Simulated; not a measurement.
# InGaAs2 (P-4m2): further runs

Aim: see how the results for InGaAs2 move with the level of theory and the settings. Levels: LDA, r2SCAN. Tasks: band structure, single point, equation of state.

Everything below comes from runs of the program. Logs are shortened: lines on timing, memory, paths and dates and some standing lists are left out, and cuts for length are marked.

### Step 1. The structure

It takes space group P-4m2 (No. 115, tetragonal). The conventional cell has a = 4.225 Å, b = 4.225 Å, c = 5.962 Å, α = 90.00°, β = 90.00°, γ = 90.00°. In (site symmetry -4m2) is surrounded by 4 As at 2.65 Å. As (site symmetry 2mm) has 2 Ga at 2.52 Å and 2 In at 2.65 Å as nearest neighbours. Around Ga (site symmetry -4m2) lie 4 As at 2.52 Å.

The cell comes from a database or a generator and needn't be the stable form of this composition.

### Step 2. Band structure, LDA

File input.yaml:

```yaml
crystal:
  lattice:
    - [4.2250012014, 0.0, 0.0]
    - [0.0, 4.2250012014, 0.0]
    - [0.0, 0.0, 5.962148]
  atoms:
    - { symbol: In, position: [0.0, 0.0, 0.5] }
    - { symbol: As, position: [0.0, 0.5, 0.231525] }
    - { symbol: As, position: [0.5, 0.0, 0.768475] }
    - { symbol: Ga, position: [0.5, 0.5, 0.0] }
hamiltonian:
  xc: lda
  pseudopotentials: { kind: paw }
kpoints:
  mp_grid: { grid: [6, 6, 5] }
  band_path:
    path:
      - [[0.0, 0.0, 0.0], [0.0, 0.5, 0.0], [0.5, 0.5, 0.0], [0.0, 0.0, 0.0], [0.0, 0.0, 0.5], [0.0, 0.5, 0.5], [0.5, 0.5, 0.5], [0.0, 0.0, 0.5]]
      - [[0.0, 0.5, 0.0], [0.0, 0.5, 0.5]]
      - [[0.5, 0.5, 0.0], [0.5, 0.5, 0.5]]
    npoints: 14
scf:
  occupations: { method: fermi_dirac, width: 0.05 }
  n_extra_bands: 10
output:
  forces: true
  stress: true
  eigenvalues: true
  fatbands: true
  write_density: true
  write_potential: true
  elf: true
  volumetric_format: npy
```

Potentials or basis: built-in PAW.

The run is started by

```sh
$ dft run input.yaml --threads 2 --pin off --max-ram 5632MiB --backend cpu --events-out ev --progress --plain --runs-dir out
```

The log of the run:

```text
Warning: RAYON_NUM_THREADS=2 ignored (pool sized by the plan → 2); use --threads N
scf.n_extra_bands = 10 over 28 filled bands (N_el = 56.0): the run solves 38 bands
Engine: dft, aarch64-unknown-linux-gnu
Pseudopotentials: kind: paw
Pseudopotential: In, paw, valence charge 13, recommended cutoff 420 eV (normal), In.paw
Pseudopotential: As, paw, valence charge 15, recommended cutoff 420 eV (normal), As.paw
Pseudopotential: Ga, paw, valence charge 13, recommended cutoff 420 eV (normal), Ga.paw
Functional definition: SPW92
  exchange = slater_x
  correlation = pw_c
Crystal: 4 atoms, lattice volume = 106.428 Å³
Basis set: ecut = 420 eV, 2071 PW (Γ)
Bands: 38, of which v1, the nominal top of the filled ones, is band 28 counted from 1 (27 counted from 0)
Symmetry: 8 space group operations
Space group: P-4m2 (ITA 115), of the structure as read, at distance tolerance 4.7e-5 Å
k-points: 30 of 180 (time reversal used)
Non-local potential: In, projectors of the file, l = 0: 2, l = 1: 2, l = 2: 2, l = 3: 2
Non-local potential: As, projectors of the file, l = 0: 2, l = 1: 2, l = 2: 3, l = 3: 1
Non-local potential: Ga, projectors of the file, l = 0: 2, l = 1: 2, l = 2: 3, l = 3: 1
PAW form: soft (Blöchl's): semilocal exchange-correlation on the pseudo side does not see the compensation charge
PAW frozen core: In, regenerated for the run's functional, and the local potential with it (the file was generated under x = pbe(κ = 0.804, μ = 0.2195149727645171), c = pbe(β = 0.06672455060314922))
PAW frozen core: As, regenerated for the run's functional, and the local potential with it (the file was generated under x = pbe(κ = 0.804, μ = 0.2195149727645171), c = pbe(β = 0.06672455060314922))
PAW frozen core: Ga, regenerated for the run's functional, and the local potential with it (the file was generated under x = pbe(κ = 0.804, μ = 0.2195149727645171), c = pbe(β = 0.06672455060314922))
PAW one-centre angular grid: In, 590 points (default); XC on 64 Gauss nodes
PAW one-centre angular grid: As, 590 points (default); XC on 64 Gauss nodes
PAW one-centre angular grid: Ga, 590 points (default); XC on 64 Gauss nodes
Initial density: superposition of atomic densities (neutral atoms: chi_scale 0, normalization atom), corrected by the library's trained network
Initial wavefunctions: pseudopotential atomic-orbital guess
Functional: x = slater, c = lda
SCF iter   1: F=—  HF=-18712.343007 eV  |F-HF|=—  |Δ(HF+E_count)|=         —  Δρ=6.09e-3  dr2=3.19e-2  ethr=1.77e-3  ⟨swp⟩=6.5  Hψ=4819  notcnv=0  defer=7
preconditioner: auto → Resta (q_TF=auto, 2.451 Å⁻¹)  ε∞=2.9  [insulator: Δε(μ)=0.585 eV  Ē_g=15.514 eV  σ=0.050 eV  W_gap=0.65  n_scr=28 (ndim 8)  ℏωp=21.6 eV  f_vac=0.112  D(μ)=0.16/eV (n_scr^D=0)  ε∞_Penn≈2.9]
SCF iter   2: F=—  HF=-18712.332454 eV  |F-HF|=—  |Δ(HF+E_count)|=   1.06e-2  Δρ=2.98e-3  dr2=6.39e-3  ethr=5.70e-5  ⟨swp⟩=2.7  Hψ=1762  notcnv=0  defer=95
SCF iter   3: F=—  HF=-18712.331194 eV  |F-HF|=—  |Δ(HF+E_count)|=   1.26e-3  Δρ=6.20e-4  dr2=4.07e-4  ethr=1.14e-5  ⟨swp⟩=2.0  Hψ=1411  notcnv=0  defer=95
SCF iter   4: F=—  HF=-18712.331097 eV  |F-HF|=—  |Δ(HF+E_count)|=   9.63e-5  Δρ=2.83e-4  dr2=7.76e-5  ethr=7.26e-7  ⟨swp⟩=2.0  Hψ=1872  notcnv=0  defer=95
SCF iter   5: F=—  HF=-18712.331086 eV  |F-HF|=—  |Δ(HF+E_count)|=   1.10e-5  Δρ=8.36e-5  dr2=1.03e-5  ethr=1.39e-7  ⟨swp⟩=2.0  Hψ=1487  notcnv=0  defer=95
SCF iter   6: F=—  HF=-18712.331089 eV  |F-HF|=—  |Δ(HF+E_count)|=   2.93e-6  Δρ=2.75e-5  dr2=1.11e-6  ethr=1.84e-8  ⟨swp⟩=2.0  Hψ=1572  notcnv=0  defer=95
SCF iter   7: F=-18712.331090 eV  HF=-18712.331090 eV  |F-HF|=2.22e-8  |Δ(HF+E_count)|=   2.25e-7  Δρ=8.33e-6  dr2=6.25e-8  ethr=1.79e-10  ⟨swp⟩=11.1  Hψ=8164  notcnv=0
SCF 1 converged in 7 iterations: F = -18712.331090 eV  dr2 = 6.25e-8
NSCF: frozen V_eff on 129 k-points
SCF converged after 7 iterations
Free energy (F): -18712.331090 eV
Harris-Foulkes:  -18712.331090 eV  (|F-HF|=2.22e-8)
Internal energy: -18712.329700 eV  (E = F + TS)
E sigma→0 (E₀):  -18712.330395 eV
Entropy (-TS):   -0.001390 eV (-0.347 meV/atom)
Fermi energy:    6.997849 eV
--- Per-component energies (eV) ---
  E_band       = -682.948022
  E_kinetic    = 565.107616
  E_local      = -7413.084897  (includes V_loc(G=0)·N_el)
  E_nonlocal   = -533.801086
  E_hartree    = 3640.320809
  E_xc         = -438.597036
  E_vxc        = -316.743554  (∫ρ·V_xc dr)
  E_paw        = -9436.499115  (= ΣΔE_a)
  E_vpaw       = -265.068600  (= ΣTr[D̂ρ^β])
  E_aug_tail   = -0.000068  (compensation charges beyond the density's cutoff)
  E_ewald      = -5101.939401
  E_core_change = 6.163476  (= ΣΔE_core)
  E_smearing   = -0.001390  (= −TS)
  E_closure    = 0.000000  (closes the sum)
  Σ components = -18712.331090   (vs F -18712.331090, Δ=0.00e0)
--- Forces (eV/Å), atoms counted from 1 ---
  atom   1  In     0.00000000     0.00000000     0.00000000
  atom   2  As    -0.00000000     0.00000000    -0.01864005
  atom   3  As    -0.00000000     0.00000000     0.01864005
  atom   4  Ga     0.00000000     0.00000000     0.00000000
  max |Σ_I F_I| component: 6.85e-17 eV/Å
--- Stress (GPa, compression-positive) ---
       -4.356055       0.000000      -0.000000
        0.000000      -4.356055       0.000000
        0.000000       0.000000      -4.127628
  P = ⅓ Tr σ = -4.2799 GPa (-42.799 kbar)
--- Band table (eV; the first three rows and the last of 30) ---
  k-point 0: bands = ["-28.2316", "-28.2316", "-28.2296", "-28.2294", "-28.2230", "-28.2230", "-28.2177", "-28.2174", "-28.2173", "-28.2171", "-7.9375", "-7.8852", "-7.8852", "-7.8577", "-7.8272", "-7.3658", "-7.2423", "-7.2423", "-7.1827", "-7.1632", "-5.0232", "-3.0062", "0.8241", "4.5679", "4.5679", "6.3763", "6.8522", "6.9655", "6.9655", "8.4719", "8.6771", "10.7014", "10.7014", "10.7040", "13.9906", "15.9670", "15.9670", "16.0742"]
  k-point 1: bands = ["-28.2315", "-28.2315", "-28.2296", "-28.2294", "-28.2230", "-28.2230", "-28.2176", "-28.2174", "-28.2172", "-28.2171", "-7.9365", "-7.8849", "-7.8849", "-7.8575", "-7.8272", "-7.3715", "-7.2429", "-7.2429", "-7.1817", "-7.1632", "-4.8918", "-3.3048", "1.2792", "4.7073", "4.7073", "5.0991", "6.6053", "6.6053", "8.0465", "8.4309", "9.0830", "10.2613", "11.2256", "11.2256", "14.5476", "15.1716", "15.2219", "15.2219"]
  k-point 2: bands = ["-28.2315", "-28.2315", "-28.2296", "-28.2295", "-28.2230", "-28.2230", "-28.2175", "-28.2174", "-28.2172", "-28.2172", "-7.9351", "-7.8845", "-7.8845", "-7.8572", "-7.8271", "-7.3804", "-7.2440", "-7.2440", "-7.1802", "-7.1632", "-4.5309", "-3.8895", "2.3414", "3.6661", "5.0714", "5.0714", "5.9556", "5.9556", "8.6080", "8.8989", "9.6072", "9.8833", "12.3868", "12.3868", "13.5039", "13.8496", "13.8496", "14.4253"]
  k-point 29: bands = ["-28.2322", "-28.2313", "-28.2287", "-28.2287", "-28.2235", "-28.2229", "-28.2176", "-28.2176", "-28.2167", "-28.2167", "-7.9263", "-7.9263", "-7.8617", "-7.8461", "-7.8399", "-7.3370", "-7.3370", "-7.2021", "-7.1994", "-7.1549", "-2.9836", "-2.9836", "0.4314", "1.4388", "3.9673", "4.0368", "4.1232", "4.1232", "10.5929", "10.5929", "10.6126", "10.6473", "12.6607", "12.6607", "13.2040", "13.4290", "16.2024", "17.1278"]
```

bands.tsv:

```text
[... 150 lines left out ...]
6.658196	-35.230012	-35.229239	-35.226578	-35.226578	-35.221254	-35.220820	-35.215484	-35.215484	-35.214586	-35.214586	-14.923845	-14.923845	-14.859590	-14.843931	-14.837706	-14.335658	-14.335658	-14.199932	-14.197242	-14.152689	-9.977174	-9.977174	-6.557994	-5.533432	-3.107575	-3.005055	-2.919738	-2.919738	3.961223	4.044730	4.342341	4.342341	4.836357	4.836357	5.802141	5.996723	9.215540	10.151501
```

rho_z.tsv:

```text
# z_ang	rho[e/angstrom^3]
# format = dft-planar-average/11
# lattice	4.225001201	0.000000000	0.000000000
# lattice	0.000000000	4.225001201	0.000000000
# lattice	0.000000000	0.000000000	5.962148000
# sites	4
# site	49	0.000000000	0.000000000	2.981074000
# site	33	0.000000000	2.112500601	1.380386316
# site	33	2.112500601	0.000000000	4.581761684
# site	31	2.112500601	2.112500601	0.000000000
0.000000	1.033987e0
0.149054	8.568017e-1
0.298107	5.302460e-1
0.447161	3.197662e-1
0.596215	2.494860e-1
0.745269	2.635239e-1
[... 32 lines left out ...]
5.664041	5.302460e-1
5.813094	8.568017e-1
```

It took 26 s on 2 threads of Arm Neoverse V2, shared host; peak memory 0.55 GiB.

Results:

```yaml
Free_energy: -18712.3311 eV
Pressure: -4.3 GPa
Largest_force: 0.019 eV/Å
Band_gap_on_the_k_mesh: none (metal or under the smearing width)
```

Forces on the atoms (eV/Å):
```
In   0.000  0.000  0.000
As   0.000  0.000 -0.019
As   0.000  0.000  0.019
Ga   0.000  0.000  0.000
```

Stress tensor (GPa, compression positive):
```
-4.36  0.00  0.00
 0.00 -4.36  0.00
 0.00  0.00 -4.13
```

Levels at the corners of the path, in eV from the Fermi level:
| point | band 25 | band 26 | band 27 | band 28 | band 29 | band 30 | band 31 | band 32 |
| --- | --- | --- | --- | --- | --- | --- | --- | --- |
| Γ | -2.43 | -0.62 | -0.15 | -0.03 | -0.03 | 1.47 | 1.68 | 3.70 |
| X | -3.03 | -2.80 | -1.40 | -0.86 | 1.83 | 2.79 | 4.71 | 4.78 |
| M | -2.49 | -2.35 | -2.35 | -2.20 | 1.43 | 1.43 | 1.56 | 1.88 |
| Γ | -2.43 | -0.62 | -0.15 | -0.03 | -0.03 | 1.47 | 1.68 | 3.70 |
| Z | -1.80 | -1.80 | -1.21 | -1.21 | 1.71 | 1.91 | 2.62 | 2.99 |
| R | -1.36 | -1.04 | -1.01 | -0.77 | 0.34 | 0.82 | 4.23 | 4.50 |
| A | -3.11 | -3.01 | -2.92 | -2.92 | 3.96 | 4.04 | 4.34 | 4.34 |
| Z | -1.80 | -1.80 | -1.21 | -1.21 | 1.71 | 1.91 | 2.62 | 2.99 |
| X | -3.03 | -2.80 | -1.40 | -0.86 | 1.83 | 2.79 | 4.71 | 4.78 |
| R | -1.36 | -1.04 | -1.01 | -0.77 | 0.34 | 0.82 | 4.23 | 4.50 |
| M | -2.49 | -2.35 | -2.35 | -2.20 | 1.43 | 1.43 | 1.56 | 1.88 |
| A | -3.11 | -3.01 | -2.92 | -2.92 | 3.96 | 4.04 | 4.34 | 4.34 |

Caveat: spin-orbit coupling is left out, which moves the levels of the heavy elements; the PAW data sets come from PBE, with cores solved anew for the run's functional, which leaves a small shift of forces and pressure.

### Step 3. Single point, LDA, 25.01 Å³/atom (volume scaled by 0.94)

File input.yaml:

```yaml
crystal:
  lattice:
    - [4.1387524862, 0.0, 0.0]
    - [0.0, 4.1387524862, 0.0]
    - [0.0, 0.0, 5.8404373589]
  atoms:
    - { symbol: In, position: [0.0, 0.0, 0.5] }
    - { symbol: As, position: [0.0, 0.5, 0.231525] }
    - { symbol: As, position: [0.5, 0.0, 0.768475] }
    - { symbol: Ga, position: [0.5, 0.5, 0.0] }
hamiltonian:
  xc: lda
  pseudopotentials: { kind: paw }
kpoints:
  mp_grid: { grid: [6, 6, 5] }
scf:
  occupations: { method: fermi_dirac, width: 0.05 }
output:
  forces: true
  stress: true
  eigenvalues: true
```

Potentials or basis: built-in PAW.

The run is started by

```sh
$ dft run input.yaml --threads 2 --pin off --max-ram 5632MiB --backend cpu --events-out ev --progress --plain --runs-dir out
```

The log of the run:

```text
Warning: RAYON_NUM_THREADS=2 ignored (pool sized by the plan → 2); use --threads N
[... 8 set-up lines as earlier in the session ...]
Crystal: 4 atoms, lattice volume = 100.042 Å³
Basis set: ecut = 420 eV, 1923 PW (Γ)
Bands: 34, of which v1, the nominal top of the filled ones, is band 28 counted from 1 (27 counted from 0)
[... 1 set-up line as earlier in the session ...]
Space group: P-4m2 (ITA 115), of the structure as read, at distance tolerance 4.6e-5 Å
k-points: 30 of 180 (time reversal used)
[... 13 set-up lines as earlier in the session ...]
SCF iter   1: F=—  HF=-18712.451075 eV  |F-HF|=—  |Δ(HF+E_count)|=         —  Δρ=6.25e-3  dr2=2.81e-2  ethr=1.77e-3  ⟨swp⟩=6.2  Hψ=4144  notcnv=0
preconditioner: auto → Resta (q_TF=auto, 2.477 Å⁻¹)  ε∞=3.4  [insulator: Δε(μ)=0.710 eV  Ē_g=14.239 eV  σ=0.050 eV  W_gap=0.64  n_scr=28 (ndim 8)  ℏωp=22.3 eV  f_vac=0.092  D(μ)=0.16/eV (n_scr^D=0)  ε∞_Penn≈3.4]
SCF iter   2: F=—  HF=-18712.441739 eV  |F-HF|=—  |Δ(HF+E_count)|=   9.34e-3  Δρ=3.01e-3  dr2=6.09e-3  ethr=5.02e-5  ⟨swp⟩=2.2  Hψ=1663  notcnv=0  defer=38
SCF iter   3: F=—  HF=-18712.440456 eV  |F-HF|=—  |Δ(HF+E_count)|=   1.28e-3  Δρ=6.24e-4  dr2=3.55e-4  ethr=1.09e-5  ⟨swp⟩=2.0  Hψ=1485  notcnv=0  defer=38
SCF iter   4: F=—  HF=-18712.440420 eV  |F-HF|=—  |Δ(HF+E_count)|=   3.66e-5  Δρ=2.67e-4  dr2=6.41e-5  ethr=6.34e-7  ⟨swp⟩=2.7  Hψ=1775  notcnv=0  defer=38
SCF iter   5: F=—  HF=-18712.440395 eV  |F-HF|=—  |Δ(HF+E_count)|=   2.49e-5  Δρ=9.39e-5  dr2=1.01e-5  ethr=1.14e-7  ⟨swp⟩=2.0  Hψ=1493  notcnv=0  defer=38
SCF iter   6: F=—  HF=-18712.440398 eV  |F-HF|=—  |Δ(HF+E_count)|=   2.66e-6  Δρ=2.49e-5  dr2=8.22e-7  ethr=1.81e-8  ⟨swp⟩=2.0  Hψ=1493  notcnv=0  defer=38
SCF iter   7: F=-18712.440398 eV  HF=-18712.440398 eV  |F-HF|=2.80e-8  |Δ(HF+E_count)|=   1.34e-7  Δρ=8.12e-6  dr2=6.60e-8  ethr=1.79e-10  ⟨swp⟩=6.7  Hψ=4768  notcnv=0
SCF 1 converged in 7 iterations: F = -18712.440398 eV  dr2 = 6.60e-8
SCF converged after 7 iterations
Free energy (F): -18712.440398 eV
Harris-Foulkes:  -18712.440398 eV  (|F-HF|=2.80e-8)
Internal energy: -18712.439053 eV  (E = F + TS)
E sigma→0 (E₀):  -18712.439726 eV
Entropy (-TS):   -0.001344 eV (-0.336 meV/atom)
Fermi energy:    7.804255 eV
--- Per-component energies (eV) ---
  E_band       = -643.935106
  E_kinetic    = 568.507782
  E_local      = -7241.873642  (includes V_loc(G=0)·N_el)
  E_nonlocal   = -533.597623
  E_hartree    = 3573.574587
  E_xc         = -440.353266
  E_vxc        = -319.018772  (∫ρ·V_xc dr)
  E_paw        = -9436.600020  (= ΣΔE_a)
  E_vpaw       = -265.107905  (= ΣTr[D̂ρ^β])
  E_aug_tail   = -0.000089  (compensation charges beyond the density's cutoff)
  E_ewald      = -5208.260259
  E_core_change = 6.163476  (= ΣΔE_core)
  E_smearing   = -0.001344  (= −TS)
  E_closure    = 0.000000  (closes the sum)
  Σ components = -18712.440398   (vs F -18712.440398, Δ=0.00e0)
--- Forces (eV/Å), atoms counted from 1 ---
  atom   1  In     0.00000000    -0.00000000    -0.00000000
  atom   2  As    -0.00000000     0.00000000    -0.08441718
  atom   3  As    -0.00000000     0.00000000     0.08441718
  atom   4  Ga     0.00000000    -0.00000000    -0.00000000
  max |Σ_I F_I| component: 2.64e-16 eV/Å
--- Stress (GPa, compression-positive) ---
       -1.100081       0.000000       0.000000
        0.000000      -1.100081       0.000000
        0.000000       0.000000      -0.807051
  P = ⅓ Tr σ = -1.0024 GPa (-10.024 kbar)
--- Band table (eV; the first three rows and the last of 30) ---
  k-point 0: bands = ["-27.4823", "-27.4823", "-27.4803", "-27.4800", "-27.4749", "-27.4749", "-27.4680", "-27.4679", "-27.4673", "-27.4665", "-7.2396", "-7.1687", "-7.1687", "-7.1352", "-7.1016", "-6.6975", "-6.5484", "-6.5484", "-6.4796", "-6.4496", "-4.6172", "-2.3414", "1.3700", "5.1680", "5.1680", "7.5445", "7.6429", "7.7758", "7.7758", "9.2000", "9.4957", "11.5396", "11.5396", "11.5417"]
  k-point 1: bands = ["-27.4823", "-27.4823", "-27.4802", "-27.4800", "-27.4749", "-27.4749", "-27.4680", "-27.4678", "-27.4673", "-27.4666", "-7.2381", "-7.1683", "-7.1683", "-7.1349", "-7.1016", "-6.7067", "-6.5494", "-6.5494", "-6.4781", "-6.4496", "-4.4710", "-2.6938", "1.8890", "5.3185", "5.3185", "6.0220", "7.3744", "7.3744", "9.0339", "9.1732", "9.9540", "11.0843", "12.1125", "12.1125"]
  k-point 2: bands = ["-27.4823", "-27.4823", "-27.4802", "-27.4800", "-27.4749", "-27.4749", "-27.4681", "-27.4678", "-27.4671", "-27.4667", "-7.2355", "-7.1676", "-7.1676", "-7.1344", "-7.1015", "-6.7208", "-6.5510", "-6.5510", "-6.4760", "-6.4497", "-4.0680", "-3.3630", "3.0630", "4.4910", "5.7129", "5.7129", "6.6616", "6.6616", "9.4029", "9.7440", "10.4964", "10.8805", "13.3604", "13.3604"]
  k-point 29: bands = ["-27.4832", "-27.4821", "-27.4790", "-27.4790", "-27.4755", "-27.4747", "-27.4674", "-27.4674", "-27.4671", "-27.4671", "-7.2234", "-7.2234", "-7.1424", "-7.1203", "-7.1182", "-6.6644", "-6.6644", "-6.4962", "-6.4957", "-6.4448", "-2.3075", "-2.3075", "0.9783", "2.0165", "4.5097", "4.5927", "4.6681", "4.6681", "11.4419", "11.4419", "11.5984", "11.6766", "13.6633", "13.6633"]
```

Wall time 4.7 s (2 threads of Arm Neoverse V2, shared host); peak memory 0.37 GiB.

Results:

| Item | Value |
| --- | --- |
| Free energy | -18712.4404 eV |
| Pressure | -1.0 GPa |
| Largest force | 0.084 eV/Å |
| Band gap on the k mesh | none (metal or under the smearing width) |

Caveat: the PAW data sets come from PBE, with cores solved anew for the run's functional, which leaves a small shift of forces and pressure.

### Step 4. Single point, LDA, 25.54 Å³/atom (volume scaled by 0.96)

input.yaml, as its differences from that of step 3:

```diff
@@ -2,5 +2,5 @@
   lattice:
-    - [4.1387524862, 0.0, 0.0]
-    - [0.0, 4.1387524862, 0.0]
-    - [0.0, 0.0, 5.8404373589]
+    - [4.1678995908, 0.0, 0.0]
+    - [0.0, 4.1678995908, 0.0]
+    - [0.0, 0.0, 5.8815685546]
   atoms:
```

The run is started by

```sh
$ dft run input.yaml --threads 2 --pin off --max-ram 5632MiB --backend cpu --events-out ev --progress --plain --runs-dir out
```

Wall time 6 s (2 threads of Arm Neoverse V2, shared host); peak memory 0.39 GiB.

It converged, with:

| Item | Value |
| --- | --- |
| Free energy | -18712.4187 eV |
| Pressure | -2.2 GPa |
| Largest force | 0.060 eV/Å |
| Band gap on the k mesh | none (metal or under the smearing width) |

Caveat: the PAW data sets come from PBE, with cores solved anew for the run's functional, which leaves a small shift of forces and pressure.

### Step 5. Single point, LDA, 26.07 Å³/atom (volume scaled by 0.98)

input.yaml, as its differences from that of step 4:

```diff
@@ -2,5 +2,5 @@
   lattice:
-    - [4.1678995908, 0.0, 0.0]
-    - [0.0, 4.1678995908, 0.0]
-    - [0.0, 0.0, 5.8815685546]
+    - [4.1966446342, 0.0, 0.0]
+    - [0.0, 4.1966446342, 0.0]
+    - [0.0, 0.0, 5.9221323782]
   atoms:
```

The run is started by

```sh
$ dft run input.yaml --threads 2 --pin off --max-ram 5632MiB --backend cpu --events-out ev --progress --plain --runs-dir out
```

It took 4.3 s on 2 threads of Arm Neoverse V2, shared host; peak memory 0.38 GiB.

Results (log left out):

```
Free energy            : -18712.3817 eV
Pressure               : -3.3 GPa
Largest force          : 0.038 eV/Å
Band gap on the k mesh : none (metal or under the smearing width)
```

Caveat: the PAW data sets come from PBE, with cores solved anew for the run's functional, which leaves a small shift of forces and pressure.

### Step 6. Single point, LDA, 26.61 Å³/atom

input.yaml, as its differences from that of step 5:

```diff
@@ -2,5 +2,5 @@
   lattice:
-    - [4.1966446342, 0.0, 0.0]
-    - [0.0, 4.1966446342, 0.0]
-    - [0.0, 0.0, 5.9221323782]
+    - [4.2250012014, 0.0, 0.0]
+    - [0.0, 4.2250012014, 0.0]
+    - [0.0, 0.0, 5.962148]
   atoms:
```

Potentials or basis: built-in PAW.

The run is started by

```sh
$ dft run input.yaml --threads 2 --pin off --max-ram 5632MiB --backend cpu --events-out ev --progress --plain --runs-dir out
```

Run time: 4.5 s. Hardware: 2 threads of Arm Neoverse V2, shared host; peak memory 0.38 GiB.

It converged, with:

```
Free energy            : -18712.3311 eV
Pressure               : -4.3 GPa
Largest force          : 0.019 eV/Å
Band gap on the k mesh : none (metal or under the smearing width)
```

Caveat: the PAW data sets come from PBE, with cores solved anew for the run's functional, which leaves a small shift of forces and pressure.

(Part 1 of 2 ends here.)
